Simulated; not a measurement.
# TaSb2: properties at the relaxed cell

One table from this session's results is given with a row withheld; the runs are named, their logs left out.

Program: an electronic-structure code. Level of theory: DFT PBEsol, scalar-relativistic, plane waves, PAW. These are calculated values, not measurements.

1 further run of the same task is left out (set aside as unsound or not needed). Runs told in other sessions of the task aren't counted.

## The system as given

Symmetry: C2/m, No. 12, monoclinic system. Conventional cell: a = 10.227 Å, b = 3.633 Å, c = 8.282 Å, α = 90.00°, β = 120.42°, γ = 90.00°. Around Ta (site symmetry m) lie 8 Sb at 2.83 to 2.96 Å and 1 Ta at 3.08 Å. Sb (site symmetry m) has 3 Sb at 2.78 to 3.03 Å and 3 Ta at 2.83 to 2.88 Å in its first shell of neighbours. Sb (site symmetry m) is surrounded by 5 Ta at 2.90 to 2.96 Å and 3 Sb at 3.30 to 3.32 Å.

Structure file:

```cif
data_structure
_symmetry_space_group_name_H-M 'C2/m'
_symmetry_Int_Tables_number 12
_cell_length_a 10.2267
_cell_length_b 3.6331
_cell_length_c 8.2821
_cell_angle_alpha 90.000
_cell_angle_beta 120.422
_cell_angle_gamma 90.000
_cell_volume 265.35
loop_
_atom_site_label
_atom_site_type_symbol
_atom_site_symmetry_multiplicity
_atom_site_Wyckoff_symbol
_atom_site_fract_x
_atom_site_fract_y
_atom_site_fract_z
_atom_site_occupancy
Ta1 Ta 4 i 0.34938 0.50000 0.81174 1
Sb1 Sb 4 i 0.14796 0.00000 0.53449 1
Sb2 Sb 4 i 0.90515 0.50000 0.11364 1
```

It goes back to an entry of the Materials Project.

It is the result of an earlier relaxation at this level (volume 22.11 Å³/atom; gap on the mesh: none (metal)).

The first run:

input.yaml reads:

```yaml
crystal:
  lattice:
    - [5.0616651715, -1.7982014958, 0.0112426211]
    - [5.0616651715, 1.7982014958, 0.0112426211]
    - [-4.1671303791, 0.0, 7.0603847412]
  atoms:
    - { symbol: Ta, position: [0.849376573, 0.849376573, 0.8117381615] }
    - { symbol: Ta, position: [0.150623427, 0.150623427, 0.1882618385] }
    - { symbol: Sb, position: [0.1479649515, 0.1479649515, 0.5344898611] }
    - { symbol: Sb, position: [0.8520350485, 0.8520350485, 0.4655101389] }
    - { symbol: Sb, position: [0.4051516182, 0.4051516182, 0.1136420097] }
    - { symbol: Sb, position: [0.5948483818, 0.5948483818, 0.8863579903] }
basis:
  ecutwfc: 420
kpoints:
  mp_grid: { grid: [10, 10, 6] }
hamiltonian:
  xc: pbesol
scf:
  occupations: { method: gaussian, width: 0.1 }
output:
  forces: true
  stress: true
  eigenvalues: true
relax:
  adjacent_minimum: "off"
  f_tol: 0.01
  max_steps: 30
  cell: { stress_tol: 0.1, fix: [volume] }
```

Command:

```bash
$ dft run input.yaml --threads 2 --pin off --max-ram 5120MiB --backend cpu --events-out ev --progress --plain --runs-dir out
```

Among the steps run: Volume × 0.97; The cell scaled to 1.03 of its volume; The cell scaled to 0.94 of its volume; The cell scaled to 1.06 of its volume; The cell scaled to 0.91 of its volume; Point at V/V0 = 1.10; Volume × 0.88.

One table of the session follows, with a row left open; its other results are not shown here.

It belongs to the step «Energy against volume». 

```
volume (Å³/atom)  energy above the lowest point (meV/atom)  pressure (GPa)
          19.459                                     140.2           19.01
          20.122                                      74.2           13.02
          20.786                                      31.1            7.95
          21.449                                       7.4            3.64
          22.112                                       0.0            0.01
          22.776                                       6.5           -3.08
          23.439                                         ?               ?
          24.324                                      64.3           -8.53
```

Q: Estimate the row for volume (Å³/atom) = 23.439 from the others.

Worked estimate for «energy above the lowest point (meV/atom)». A straight line through the neighbours (22.776, 6.5) and (24.324, 64.3) gives 6.5 + (64.3 − 6.5) × (23.439 − 22.776) / (24.324 − 22.776) = 31.3; a parabola fitted to 3 rows on both sides gives 23.9.

**Answer.** energy above the lowest point (meV/atom): 24.8; pressure (GPa): -5.69. In «energy above the lowest point (meV/atom)» the line misses by +6.5 and the parabola by -0.9.

Wall time of the runs with 6 atoms in the input, where recorded: PBEsol fixed-volume relaxation (7 runs), 32 to 39 s each; PBEsol cell relaxation, 60 s. They ran on 2 threads of AMD EPYC 9R45 (Zen 5). This isn't a like-for-like benchmark. The hosts were shared, so the times are rough. The program was a development build.
